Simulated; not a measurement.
Wanted: the native input for a run.

| Item | Value |
| --- | --- |
| Task | relaxation of the atoms |
| Functional | PBE |
| Potentials or basis | PseudoDojo standard (PBE files) |
| Cutoff | 1170 eV |
| Density cutoff | 4680 eV |
| k mesh | 8 × 8 × 1 |
| Occupations | fermi-dirac, width 0.05 eV |
| Spin | no spin polarisation |
| Boundary along the surface normal | dipole_correction |
| Atoms held (counted from 0) | [0, 1, 2] |
| Miller | [0, 0, 1] |
| Bulk formula | ZrSeS |

Slab: ZrSeS, a slab with vacuum.

```xyz
6
Lattice="3.7500 0.0000 0.0000 -1.8750 3.2476 0.0000 0.0000 0.0000 24.2321" Properties=species:S:1:pos:R:3 pbc="T T T"
Se    0.0000    2.1651    7.5000
Zr    1.8750    1.0825    9.1156
S     0.0000    0.0000   10.4973
Se    0.0000    2.1651   13.7348
Zr    1.8750    1.0825   15.3505
S     0.0000    0.0000   16.7321
```

The cell isn't the ideal one: the (0 0 1) slab of ZrSeS, cut from the database cell, not relaxed.

One way to write it, as run:

input.yaml

```yaml
crystal:
  lattice:
    - [3.7500238339, 0.0, 0.0]
    - [-1.875011917, 3.2476159049, 0.0]
    - [0.0, 0.0, 24.232108788]
  atoms:
    - { symbol: Se, position: [0.33333333, 0.66666666, 0.309506699] }
    - { symbol: Zr, position: [0.66666667, 0.33333334, 0.3761800593] }
    - { symbol: S, position: [0.0, 0.0, 0.4331974566] }
    - { symbol: Se, position: [0.33333333, 0.66666666, 0.5668025434] }
    - { symbol: Zr, position: [0.66666667, 0.33333334, 0.6334759038] }
    - { symbol: S, position: [0.0, 0.0, 0.690493301] }
hamiltonian:
  xc: pbe
  pseudopotentials: { kind: nc, accuracy: standard }
kpoints:
  mp_grid: { grid: [8, 8, 1] }
scf:
  occupations: { method: fermi_dirac, width: 0.05 }
output:
  forces: true
  eigenvalues: true
relax:
  f_tol: 0.02
  max_steps: 40
  constraints: [{ sites: [0, 1, 2] }]
efield:
  axis: 3
  dipole_correction: true
  ramp_width: 0.04
```

Potentials or basis: PseudoDojo standard (PBE files).

Launch:

```sh
$ dft run input.yaml --threads 4 --pin off --max-ram 11264MiB --backend cpu --events-out ev --progress --plain --runs-dir out
```

Results of the run:

```json
{
  "Energy gained by relaxing": "2.2 meV/atom",
  "Ionic steps": "7",
  "Largest force after relaxing": "0.176 eV/Å",
  "Band gap on the k mesh": "0.73 eV, indirect (least direct gap 1.24 eV)",
  "Work function of the upper face": "5.49 eV",
  "Work function of the lower face": "5.58 eV",
  "Dipole across the slab": "0.007 e·Å"
}
```

Caveat: without dispersion, layers of such crystals drift apart on relaxing, which shifts levels and gaps.

Wall time 94 s on 4 threads of Arm Neoverse V1 (shared host), peak memory 1.7 GiB.
